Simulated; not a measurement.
KBr and RbBr in the rock salt type

Theory: DFT PBE, scalar-relativistic, plane waves, PAW. Settings: cutoff 420 eV, Γ-centred meshes spaced at most about 0.3 Å⁻¹ (2π included), Gaussian smearing. No spin polarisation.

Formation energies are uncorrected and refer to the elements' standard structures at the same level. The references include crystalline Br.

KBr in the rock salt type (Fm-3m (No. 225); COD) has a = 6.705 Å, 37.69 Å³/atom, shortest distance 3.35 Å (K–Br), formation energy -1.769 eV/atom, a gap of 4.31 eV on its mesh:

```cif
data_structure
_symmetry_space_group_name_H-M 'P 1'
_symmetry_Int_Tables_number 1
_cell_length_a 4.7415
_cell_length_b 4.7415
_cell_length_c 4.7415
_cell_angle_alpha 60.000
_cell_angle_beta 60.000
_cell_angle_gamma 60.000
_cell_volume 75.37
loop_
_atom_site_label
_atom_site_type_symbol
_atom_site_fract_x
_atom_site_fract_y
_atom_site_fract_z
_atom_site_occupancy
K1 K 0.00000 0.00000 0.00000 1
Br1 Br 0.50000 0.50000 0.50000 1
```

Q: The element Rb takes the place of K, and the cell is relaxed in the same type. What changes?

A: RbBr (COD) has a = 7.017 Å, 43.19 Å³/atom, shortest distance 3.51 Å (Rb–Br), formation energy -1.770 eV/atom, a gap of 4.19 eV on its mesh. The volume per atom changes by +14.6 % and the formation energy by -0.001 eV/atom (from unrounded values). The gap narrows by 0.12 eV. The covalent radius goes from 2.03 Å (K) to 2.20 Å (Rb), a change of +0.17 Å, and the nearest contact of that site goes from 3.35 Å (K–Br) to 3.51 Å (Rb–Br); the electronegativity goes from 0.82 to 0.82.

```cif
data_structure
_symmetry_space_group_name_H-M 'P 1'
_symmetry_Int_Tables_number 1
_cell_length_a 4.9620
_cell_length_b 4.9620
_cell_length_c 4.9620
_cell_angle_alpha 60.000
_cell_angle_beta 60.000
_cell_angle_gamma 60.000
_cell_volume 86.39
loop_
_atom_site_label
_atom_site_type_symbol
_atom_site_fract_x
_atom_site_fract_y
_atom_site_fract_z
_atom_site_occupancy
Rb1 Rb 0.00000 0.00000 0.00000 1
Br1 Br 0.50000 0.50000 0.50000 1
```

Kohn–Sham gaps at this level usually fall short of measured ones. The reference form of Br is held partly by dispersion forces, which this level lacks. A negative formation energy doesn't yet make a cell stable against other compositions.
